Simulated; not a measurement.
## ZnPd: relaxation

Run with:

```bash
dft run input.yaml --threads 2 --pin off --max-ram 3584MiB --backend cpu --events-out ev --progress --plain --runs-dir out
```

input.yaml:

```yaml
crystal:
  lattice:
    - [4.111473, 0.0, 0.0]
    - [0.0, 4.111473, 0.0]
    - [0.0, 0.0, 3.355363]
  atoms:
    - { symbol: Zn, position: [0.0, 0.5, 0.5] }
    - { symbol: Zn, position: [0.5, 0.0, 0.5] }
    - { symbol: Pd, position: [0.0, 0.0, 0.0] }
    - { symbol: Pd, position: [0.5, 0.5, 0.0] }
  symmetry: { tolerance: 0.0003 }
kpoints:
  mp_grid: { grid: [5, 5, 5], shift: [0, 0, 0] }
magnetization:
  noncollinear: true
  spin_orbit: true
scf:
  occupations: { method: fermi_dirac }
  lower_state_search: "off"
hamiltonian:
  pseudopotentials: { kind: paw_fr }
  xc: pbe
basis:
  ecutwfc: 420
  fft_grid_basis: typed
relax:
  max_steps: 40
  cell: { p_target: 0.0 }
output:
  forces: true
  stress: true
  eigenvalues: true
  bader: true
  populations: true
  elf: true
  write_potential: true
  volumetric_format: npy
  dos:
    e_range: [-12, 8]
    de: 0.05
    projected: { site_lists: { Pd: [Pd], Zn: [Zn] } }
    method: { smearing: { sigma: 0.1, scheme: gaussian } }
  write_density: true
checkpoint:
  read: saved_state
```

Origin of the cell: a database entry, scaled a little.

The smearing width isn't typed, so it takes its default of 0.1 eV.

The saved state is a converged single point of the same cell.

Steps («new basis» is an SCF on plane waves selected anew at the same cell):

| step | ΔF (meV/atom) | max force component (eV/Å) | P (GPa) | volume (Å³) | SCF iterations | step was |
| --- | --- | --- | --- | --- | --- | --- |
| 1 | 0.0 | 0.000 | 2.65 | 56.72 | 6 | accepted |
| 2 | -2.0 | 0.000 | -0.41 | 57.93 | 6 | accepted |
| 3 | -2.1 | 0.000 | -0.04 | 57.77 | 5 | accepted |
| 4 | -2.1 | 0.000 | 0.01 | 57.75 | 5 | accepted |
| 5 | -2.3 | 0.000 | 0.00 | 57.75 | 7 | new basis |

Before:

Space group P4/mmm (No. 123); the run's cell has a = 4.111 Å, b = 4.111 Å, c = 3.355 Å, α = 90.00°, β = 90.00°, γ = 90.00°. Shortest distances: Pd–Zn 2.65 Å, Zn–Zn 2.91 Å, Pd–Pd 2.91 Å.

After:

Space group P4/mmm (No. 123); the run's cell has a = 4.151 Å, b = 4.151 Å, c = 3.352 Å, α = 90.00°, β = 90.00°, γ = 90.00°. Shortest distances: Pd–Zn 2.67 Å, Pd–Pd 2.93 Å, Zn–Zn 2.93 Å.

```xyz
4
Lattice="4.1507 0.0000 0.0000 0.0000 4.1507 0.0000 0.0000 0.0000 3.3521" Properties=species:S:1:pos:R:3 pbc="T T T"
Zn    0.0000    2.0754    1.6760
Zn    2.0754    0.0000    1.6760
Pd    0.0000    0.0000    0.0000
Pd    2.0754    2.0754    0.0000
```

```yaml
Free_energy_lowered_by: 2.3 meV/atom
Volume_change: 1.82 %
Final_pressure: 0.00 GPa
Relaxation_steps_listed: 5
Formation_energy_elements_under_the_same_functional_gases_as_molecules_uncorrected: -0.541 eV/atom
Gap_on_the_mesh: none (metal)
```

Caveats: the k mesh is coarse if the cell is a metal; the relaxation held the start's symmetry, so the end may be a saddle point.

It ran for 56 s on 2 threads of Intel(R) Xeon(R) Platinum 8488C (Sapphire Rapids), on a shared host, peak memory 0.65 GiB, from a saved density.
